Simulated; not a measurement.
H15Br4N4: nudged elastic band, vacancy jump

Method: DFT PBE+D3(BJ), scalar-relativistic, plane waves, PAW. The runs took a 420 eV cutoff, a Γ-centred 4×4×4 mesh and Gaussian smearing (0.05 eV). No spin polarisation.

5 inner image(s), climbing default, force tolerance 0.05 eV/Å, at most 5 iterations, fixed cell. The cell carries a charge of -1 e on a uniform background, with no finite-size correction, so the barrier is rough in so small a cell.

The run took 6.1 min on 4 threads of Arm Neoverse V2, on a shared host, peak memory 2.3 GiB.

Command:
```bash
dft run input.yaml --threads 4 --pin off --max-ram 9216MiB --backend cpu --events-out ev --progress --plain --runs-dir out
```

Input:
```yaml
crystal:
  lattice:
    - [-3.9895289041, 3.9895289041, 3.9895289041]
    - [3.9895289041, -3.9895289041, 3.9895289041]
    - [3.9895289041, 3.9895289041, -3.9895289041]
  atoms:
    - { symbol: H, position: [0.6401978517, 0.6401978517, 0.1539468221] }
    - { symbol: H, position: [0.6401978517, 0.1539468221, 0.6401978517] }
    - { symbol: H, position: [0.1539468221, 0.6401978517, 0.6401978517] }
    - { symbol: H, position: [0.8544143638, 0.4963238204, 0.4963238204] }
    - { symbol: H, position: [0.3373968811, -0.0003915494, 0.4871492095] }
    - { symbol: H, position: [0.3373968811, 0.4871492095, -0.0003915494] }
    - { symbol: H, position: [0.8735106268, 0.0170595371, 0.0170595371] }
    - { symbol: H, position: [0.4963238204, 0.4963238204, 0.8544143638] }
    - { symbol: H, position: [0.0170595371, 0.0170595371, 0.8735106268] }
    - { symbol: H, position: [-0.0003915494, 0.4871492095, 0.3373968811] }
    - { symbol: H, position: [0.4871492095, -0.0003915494, 0.3373968811] }
    - { symbol: H, position: [0.4963238204, 0.8544143638, 0.4963238204] }
    - { symbol: H, position: [-0.0003915494, 0.3373968811, 0.4871492095] }
    - { symbol: H, position: [0.0170595371, 0.8735106268, 0.0170595371] }
    - { symbol: H, position: [0.4871492095, 0.3373968811, -0.0003915494] }
    - { symbol: Br, position: [0.52922836, 0.52922836, 0.52922836] }
    - { symbol: Br, position: [-0.0071387284, -0.0071387284, 0.4860139823] }
    - { symbol: Br, position: [-0.0071387284, 0.4860139823, -0.0071387284] }
    - { symbol: Br, position: [0.4860139823, -0.0071387284, -0.0071387284] }
    - { symbol: "N", position: [0.4901352082, 0.4901352082, 0.0014215422] }
    - { symbol: "N", position: [0.0292689872, 0.0292689872, 0.0292689872] }
    - { symbol: "N", position: [0.0014215422, 0.4901352082, 0.4901352082] }
    - { symbol: "N", position: [0.4901352082, 0.0014215422, 0.4901352082] }
total_charge: -1
basis:
  ecutwfc: 420
kpoints:
  mp_grid: { grid: [4, 4, 4] }
hamiltonian:
  xc: pbe
  dispersion: d3bj
scf:
  occupations: { method: gaussian, width: 0.05 }
output:
  forces: true
neb:
  images: 5
  f_tol: 0.05
  max_iterations: 5
  order_check: false
  final_atoms:
    - { symbol: H, position: [0.6626189504, 0.6622307032, 0.1497520735] }
    - { symbol: H, position: [0.6626189504, 0.1497520735, 0.6622307032] }
    - { symbol: H, position: [0.1455446825, 0.6418877664, 0.6418877664] }
    - { symbol: H, position: [0.8460140998, 0.4861952863, 0.4861952863] }
    - { symbol: H, position: [0.3598188135, 0.0, 0.5138047137] }
    - { symbol: H, position: [0.3598188135, 0.5138047137, 0.0] }
    - { symbol: H, position: [1.1265007724, 0.1435500507, 0.1435500507] }
    - { symbol: H, position: [0.5128668769, 0.5124786297, 0.8502479265] }
    - { symbol: H, position: [-0.0170492783, 0.0, 0.8564499493] }
    - { symbol: H, position: [0.0003882472, 0.4875213703, 0.3377692968] }
    - { symbol: H, position: [0.503656916, 0.0, 0.3581122336] }
    - { symbol: H, position: [0.5128668769, 0.8502479265, 0.5124786297] }
    - { symbol: H, position: [0.0003882472, 0.3377692968, 0.4875213703] }
    - { symbol: H, position: [-0.0170492783, 0.8564499493, 0.0] }
    - { symbol: H, position: [0.503656916, 0.3581122336, 0.0] }
    - { symbol: Br, position: [0.5139817117, 0.5068384482, 0.5068384482] }
    - { symbol: Br, position: [0.0071432635, 0.0, 0.4931615518] }
    - { symbol: Br, position: [0.0071432635, 0.4931615518, 0.0] }
    - { symbol: Br, position: [0.4707628666, 0.0, 0.0] }
    - { symbol: "N", position: [0.5098704819, 0.5113137258, 0.0] }
    - { symbol: "N", position: [-0.0292585762, 0.0, 0.0] }
    - { symbol: "N", position: [-0.0014432439, 0.4886862742, 0.4886862742] }
    - { symbol: "N", position: [0.5098704819, 0.0, 0.5113137258] }
```

Output (its end):
```
...
this run wrote the band of iteration 5 to <dir> as well, whether or not its events were kept: a new run's `neb.initial_path` can list its `images[].positions_ang`
a run's events are kept only if it was started with --events-out <file>, and are in that file
```

No converged result was reached.

Last band, not converged:

```tsv
image	s (Å)	ΔE (eV)
0	0.000	0.000
1	0.440	0.036
2	0.874	0.125
3	1.303	0.302
4	1.726	0.275
5	2.150	0.024
6	2.572	0.000
```

Highest image over the start 0.302 eV, over the end 0.302 eV. The order of the saddle wasn't checked, and a path that keeps a symmetry can read too high.

By iteration:

| iteration | largest band force component (eV/Å) | highest image (eV) |
| --- | --- | --- |
| 1 | 147.199 | 19.452 |
| 2 | 10.816 | 1.189 |
| 3 | 7.692 | 0.720 |
| 4 | 2.905 | 0.572 |
| 5 | 2.930 | 0.302 |

Images of the last band (Å, true forces in eV/Å):

```xyz
23
Lattice="-3.990 3.990 3.990 3.990 -3.990 3.990 3.990 3.990 -3.990" Properties=species:S:1:pos:R:3:forces:R:3 pbc="T T T" image=0 dE_eV=0.0000
H     0.614    0.614    4.494    0.000    0.000    0.002
H     0.614    4.494    0.614    0.000    0.002    0.000
H     4.494    0.614    0.614    0.002    0.000    0.000
H     0.551    3.409    3.409    0.000   -0.001   -0.001
H     0.596    3.291   -0.599    0.003    0.002    0.001
H     0.596   -0.599    3.291    0.003    0.001    0.002
H    -3.349    3.485    3.485    0.002   -0.004   -0.004
H     3.409    3.409    0.551   -0.001   -0.001    0.000
H     3.485    3.485   -3.349   -0.004   -0.004    0.002
H     3.291   -0.599    0.596    0.002    0.001    0.003
H    -0.599    3.291    0.596    0.001    0.002    0.003
H     3.409    0.551    3.409   -0.001    0.000   -0.001
H     3.291    0.596   -0.599    0.002    0.003    0.001
H     3.485   -3.349    3.485   -0.004    0.002   -0.004
H    -0.599    0.596    3.291    0.001    0.003    0.002
Br    2.111    2.111    2.111    0.001    0.001    0.001
Br    1.939    1.939   -1.996   -0.001   -0.001    0.000
Br    1.939   -1.996    1.939   -0.001    0.000   -0.001
Br   -1.996    1.939    1.939    0.000   -0.001   -0.001
N     0.006    0.006    3.905   -0.002   -0.002   -0.004
N     0.117    0.117    0.117    0.003    0.003    0.003
N     3.905    0.006    0.006   -0.004   -0.002   -0.002
N     0.006    3.905    0.006   -0.002   -0.004   -0.002
23
Lattice="-3.990 3.990 3.990 3.990 -3.990 3.990 3.990 3.990 -3.990" Properties=species:S:1:pos:R:3:forces:R:3 pbc="T T T" image=1 dE_eV=0.0356
H     0.585    0.563    4.609   -0.008    0.006   -0.040
H     0.576    4.622    0.566   -0.003   -0.038    0.011
H     4.625    0.570    0.573    0.009    0.024    0.020
H     0.575    3.363    3.359    0.035    0.024    0.022
H     0.593    3.390   -0.617    0.006   -0.012   -0.010
H     0.613   -0.632    3.387    0.006   -0.010   -0.020
H    -3.310    3.528    3.531   -0.566    0.388    0.393
H     3.382    3.352    0.606   -0.007    0.011   -0.004
H     3.422    3.447   -3.374   -0.059   -0.081   -0.009
H     3.371   -0.587    0.603    0.035    0.032   -0.065
H    -0.601    3.380    0.574    0.043    0.064   -0.040
H     3.370    0.617    3.357   -0.001   -0.009    0.016
H     3.375    0.612   -0.589    0.032   -0.070    0.032
H     3.426   -3.373    3.457   -0.058   -0.008   -0.080
H    -0.584    0.557    3.359    0.037   -0.031    0.066
Br    2.039    2.059    2.056    0.075    0.061    0.061
Br    1.913    1.961   -1.951    0.025   -0.044   -0.019
Br    1.923   -1.955    1.959    0.021   -0.019   -0.043
Br   -1.989    1.974    1.977    0.019   -0.017   -0.020
N     0.000   -0.039    3.989   -0.069    0.113   -0.051
N     0.036    0.117    0.124    0.658   -0.338   -0.337
N     3.987   -0.009   -0.012   -0.168    0.018    0.021
N    -0.015    4.001   -0.028   -0.065   -0.064    0.096
23
Lattice="-3.990 3.990 3.990 3.990 -3.990 3.990 3.990 3.990 -3.990" Properties=species:S:1:pos:R:3:forces:R:3 pbc="T T T" image=2 dE_eV=0.1250
H     0.613    0.560    4.637   -0.025    0.003   -0.049
H     0.580    4.666    0.580   -0.034   -0.067   -0.017
H     4.564    0.603    0.611    0.121    0.102    0.093
H     0.608    3.389    3.393   -0.185    0.205    0.174
H     0.554    3.426   -0.598   -0.091    0.042    0.097
H     0.599   -0.628    3.404   -0.075    0.099    0.050
H    -3.168    3.686    3.688    0.876   -0.654   -0.666
H     3.418    3.343    0.670   -0.073    0.016   -0.014
H     3.422    3.324   -3.507   -0.040   -0.394    0.179
H     3.351   -0.598    0.589    0.072    0.037   -0.009
H    -0.660    3.460    0.609    0.468    0.332   -0.433
H     3.371    0.697    3.365    0.069   -0.118    0.093
H     3.361    0.601   -0.602    0.074   -0.025    0.031
H     3.422   -3.502    3.348   -0.063    0.207   -0.420
H    -0.612    0.568    3.426    0.304   -0.296    0.258
Br    2.032    2.057    2.047    0.005    0.028    0.037
Br    1.934    1.944   -1.966   -0.029    0.005    0.068
Br    1.949   -1.971    1.936   -0.027    0.055    0.002
Br   -1.964    1.988    1.974   -0.013   -0.013    0.011
N     0.006   -0.039    4.033   -0.173    0.254   -0.411
N    -0.005    0.075    0.088   -0.739    0.862    0.929
N     3.972    0.006    0.003   -0.031   -0.309   -0.285
N    -0.034    4.060   -0.012   -0.390   -0.371    0.281
23
Lattice="-3.990 3.990 3.990 3.990 -3.990 3.990 3.990 3.990 -3.990" Properties=species:S:1:pos:R:3:forces:R:3 pbc="T T T" image=3 dE_eV=0.3018
H     0.615    0.515    4.684   -0.048    0.008   -0.024
H     0.586    4.709    0.528   -0.044   -0.028   -0.005
H     4.562    0.592    0.605    0.041   -0.047   -0.043
H     0.587    3.378    3.381    0.013    0.026    0.010
H     0.558    3.450   -0.621   -0.011    0.022    0.004
H     0.591   -0.645    3.433    0.008   -0.011    0.018
H    -3.102    3.929    3.927    2.841   -0.736   -0.727
H     3.405    3.306    0.695   -0.041    0.040   -0.016
H     3.471    3.294   -3.497   -0.042   -0.226   -0.068
H     3.341   -0.611    0.577    0.053    0.000    0.028
H    -0.631    3.506    0.575    0.066    0.040   -0.102
H     3.373    0.712    3.322   -0.043    0.005    0.021
H     3.354    0.590   -0.609    0.046    0.006   -0.005
H     3.468   -3.514    3.286   -0.041   -0.073   -0.216
H    -0.600    0.547    3.477    0.054   -0.086    0.061
Br    1.965    2.049    2.037    0.091    0.066    0.074
Br    1.916    1.987   -1.902    0.011   -0.127   -0.055
Br    1.931   -1.907    1.979   -0.009   -0.054   -0.124
Br   -1.973    1.912    1.924   -0.115    0.188    0.179
N     0.002   -0.067    4.073   -0.040    0.194   -0.146
N    -0.038    0.100    0.098   -2.721    0.927    0.915
N     3.963   -0.010   -0.009   -0.080    0.038    0.025
N    -0.030    4.095   -0.047    0.012   -0.173    0.196
23
Lattice="-3.990 3.990 3.990 3.990 -3.990 3.990 3.990 3.990 -3.990" Properties=species:S:1:pos:R:3:forces:R:3 pbc="T T T" image=4 dE_eV=0.2746
H     0.620    0.521    4.697   -0.098   -0.058   -0.059
H     0.591    4.723    0.534   -0.086   -0.051   -0.056
H     4.563    0.603    0.618   -0.148   -0.189   -0.196
H     0.579    3.391    3.396    0.163   -0.138   -0.162
H     0.561    3.459   -0.615   -0.053    0.111    0.029
H     0.594   -0.640    3.440   -0.011    0.000    0.095
H    -3.087    4.055    4.051    1.789    0.735    0.715
H     3.403    3.305    0.720    0.222    0.279   -0.255
H     3.448    3.379   -3.409   -0.029    0.088    0.400
H     3.336   -0.608    0.582    0.076    0.045    0.017
H    -0.630    3.522    0.579    0.058    0.058   -0.090
H     3.370    0.738    3.322    0.226   -0.244    0.269
H     3.349    0.595   -0.606    0.072   -0.004    0.035
H     3.446   -3.427    3.365   -0.027    0.402    0.081
H    -0.597    0.549    3.492    0.044   -0.070    0.083
Br    1.956    2.030    2.017   -0.082   -0.054   -0.045
Br    1.917    2.002   -1.889    0.016   -0.099   -0.054
Br    1.932   -1.893    1.994    0.002   -0.060   -0.094
Br   -1.956    1.916    1.927    0.119   -0.032   -0.036
N     0.007   -0.064    4.085   -0.239   -0.026    0.160
N    -0.019   -0.144   -0.139   -1.771   -1.125   -1.085
N     3.958   -0.004   -0.002   -0.068    0.306    0.315
N    -0.026    4.108   -0.042   -0.177    0.125   -0.068
23
Lattice="-3.990 3.990 3.990 3.990 -3.990 3.990 3.990 3.990 -3.990" Properties=species:S:1:pos:R:3:forces:R:3 pbc="T T T" image=5 dE_eV=0.0236
H     0.610    0.567    4.686   -0.019    0.021   -0.003
H     0.598    4.698    0.573   -0.012   -0.001    0.023
H     4.592    0.602    0.610    0.021   -0.002   -0.009
H     0.584    3.396    3.392    0.022   -0.026   -0.028
H     0.574    3.467   -0.610   -0.011    0.030    0.018
H     0.597   -0.621    3.459   -0.005    0.009    0.022
H    -3.233    4.294    4.295   -0.258    0.023    0.021
H     3.405    3.364    0.709   -0.022    0.010   -0.023
H     3.405    3.380   -3.446    0.010    0.021    0.102
H     3.356   -0.590    0.599    0.042    0.026   -0.009
H    -0.613    3.480    0.592    0.049    0.037   -0.045
H     3.387    0.721    3.376   -0.020   -0.022    0.003
H     3.363    0.611   -0.590    0.041   -0.017    0.029
H     3.408   -3.457    3.374    0.012    0.103    0.021
H    -0.596    0.574    3.464    0.044   -0.037    0.043
Br    1.947    1.996    1.989    0.007    0.013    0.019
Br    1.918    1.976   -1.917    0.011   -0.024    0.000
Br    1.929   -1.922    1.969    0.003    0.003   -0.015
Br   -1.875    1.893    1.899    0.003   -0.007   -0.011
N     0.004   -0.025    4.077   -0.030    0.007   -0.019
N    -0.003   -0.183   -0.178    0.237   -0.118   -0.112
N     3.974    0.009    0.007   -0.113   -0.015   -0.019
N    -0.015    4.088   -0.013   -0.015   -0.034   -0.009
23
Lattice="-3.990 3.990 3.990 3.990 -3.990 3.990 3.990 3.990 -3.990" Properties=species:S:1:pos:R:3:forces:R:3 pbc="T T T" image=6 dE_eV=0.0000
H     0.596    0.599    4.688    0.003   -0.001   -0.002
H     0.596    4.688    0.599    0.003   -0.002   -0.001
H     4.541    0.581    0.581    0.000    0.001    0.001
H     0.504    3.375    3.375    0.002    0.000    0.000
H     0.614    3.485   -0.614    0.000   -0.002    0.000
H     0.614   -0.614    3.485    0.000    0.000   -0.002
H    -3.349    4.494    4.494    0.002    0.004    0.004
H     3.391    3.394    0.699    0.001   -0.003   -0.002
H     3.485    3.349   -3.485   -0.004   -0.002    0.004
H     3.291   -0.596    0.599    0.002   -0.003   -0.001
H    -0.581    3.438    0.581   -0.001    0.000    0.001
H     3.391    0.699    3.394    0.001   -0.002   -0.003
H     3.291    0.599   -0.596    0.002   -0.001   -0.003
H     3.485   -3.485    3.349   -0.004    0.004   -0.002
H    -0.581    0.581    3.438   -0.001    0.001    0.000
Br    1.994    2.051    2.051    0.000    0.001    0.001
Br    1.939    1.996   -1.939   -0.001    0.000    0.001
Br    1.939   -1.939    1.996   -0.001    0.001    0.000
Br   -1.878    1.878    1.878    0.001   -0.001   -0.001
N     0.006   -0.006    4.074   -0.002    0.002    0.005
N     0.117   -0.117   -0.117    0.003   -0.003   -0.003
N     3.905   -0.006   -0.006   -0.005    0.002    0.002
N     0.006    4.074   -0.006   -0.002    0.005    0.002
```